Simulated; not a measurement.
A 3-atom cell of Cs2O started from a crystallographic database, relaxed with r2SCAN: 6 runs, each a construction of maximally localised Wannier functions. The symmetry is R-3m (No. 166, trigonal); conventional cell a = 4.188 Å, c = 20.270 Å, 34.21 Å³ an atom. Cs has 3 O at 2.85 Å; O has 6 Cs at 2.85 Å. The values are computed, spin-unpolarised, and not measurements.

```yaml
crystal:
  lattice:
    - [2.09383, 1.20887, 6.75678]
    - [-2.09383, 1.20887, 6.75678]
    - [0.00000, -2.41774, 6.75678]
  atoms:
    - { symbol: Cs, position: [0.25884, 0.25884, 0.25884] }
    - { symbol: Cs, position: [0.74116, 0.74116, 0.74116] }
    - { symbol: O, position: [0.00000, 0.00000, 0.00000] }
```

Windows count from the top of the filled bands; a dash means that no such window was set (without an outer window there is no disentanglement). Rows marked drawn have settings drawn at random (some not listed).

```tsv
functional	SCF mesh	trial orbitals	functions	mesh	window (eV)	frozen (eV)	settings	Ω total (Å²)	Ω invariant (Å²)	largest spread (Å²)	least projectability	interpolation miss of the model's filled bands (eV, to the nearest computed level)
PBE	6×6×6	O s, O p	4	6×6×6	–	–	chosen	7.74	7.36	2.01	0.81	0.009
PBE	6×6×6	O s, O p	4	4×4×4	–	–	chosen	7.06	6.67	1.83	0.81	0.082
PBE	6×6×6	O p	3	6×6×6	–	–	chosen	7.18	7.16	2.39	0.81	0.008
r2SCAN	6×6×6	O s, O p	4	6×6×6	–	–	chosen	7.27	6.89	1.88	0.83	0.006
r2SCAN	6×6×6	O p	3	6×6×6	–	–	chosen	6.75	6.73	2.25	0.83	0.005
PBE	6×6×6	O s, O p	4	6×6×6	-18.4 to +11.3	–	drawn	2.42	1.99	0.61	0.96	0.362
```

For O s, O p with PBE the spread goes 7.06 Å² (4×4×4), 7.74 Å² (6×6×6): finite differences on a coarse mesh understate it.

Spin-orbit coupling is left out.

Time and hardware: 6 timed runs behind this (inputs of 3 atoms) took 4.2 to 24 s of wall time each (median 8.8 s), on 4 threads of Arm Neoverse N1. Launch command: `dft run input.yaml --threads 4 --pin off --max-ram 3686MiB --backend cpu --events-out ev --progress --plain --runs-dir out`. The hosts were shared, so the times are rough. The program was a development build.
